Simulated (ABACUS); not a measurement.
The system is HgS.

```
CELL_PARAMETERS angstrom
0.00000 2.79076 2.79076
2.79076 0.00000 2.79076
2.79076 2.79076 0.00000
ATOMIC_POSITIONS crystal
Hg 0.00000 0.00000 0.00000
S 0.50000 0.50000 0.50000
```

Measurements of this composition are mostly on another form, of space group No. 152.

| Item | Value |
| --- | --- |
| Program | ABACUS 3.10.1 |
| Task | single point |
| Functional | PBE |
| Potentials or basis | PseudoDojo NC SR 0.4.1 PBE standard |
| Cutoff | 898 eV |
| Density cutoff | 3592 eV |
| Basis | plane waves |
| k mesh | 8 × 8 × 8 |
| Occupations | fermi-dirac, width 0.05 eV |
| Spin | no spin polarisation |

On this cell: pressure -0.7 GPa; largest force zero by symmetry; band gap on the k mesh none (metal or under the smearing width).

The same run follows on a disturbed copy (atoms moved at random, drawn with an rms of 0.05 Å):

```
Hg S
1.0
     0.00000    2.79076    2.79076
     2.79076    0.00000    2.79076
     2.79076    2.79076    0.00000
Hg S
1 1
Cartesian
  0.0177 -0.0342 -0.0201
  2.7819 2.8129 2.7833
```

Problem. What does the disturbed cell give?

Solution. The energy (extrapolated to zero smearing) moves by +1.5 meV/atom; pressure -0.6 GPa; largest force 0.093 eV/Å; band gap on the k mesh none (metal or under the smearing width).

Forces in eV/Å, atoms in the order of the input:
```
Hg  -0.038  0.083  0.018
S    0.038 -0.083 -0.018
```

Stress tensor (GPa, compression positive):
```
-0.69  0.02  0.00
 0.02 -0.53 -0.01
 0.00 -0.01 -0.73
```

Run times: of two timed runs behind this (PBE single point; inputs of 2 atoms), the shorter needed 11 s of wall time and the longer 79 s, on 4 MPI ranks of Intel Xeon Platinum 8259CL (Skylake/Cascade Lake). Launch command: `OMP_NUM_THREADS=1 mpirun -np 4 abacus > log`. The hosts were shared with other jobs, which can slow a run.
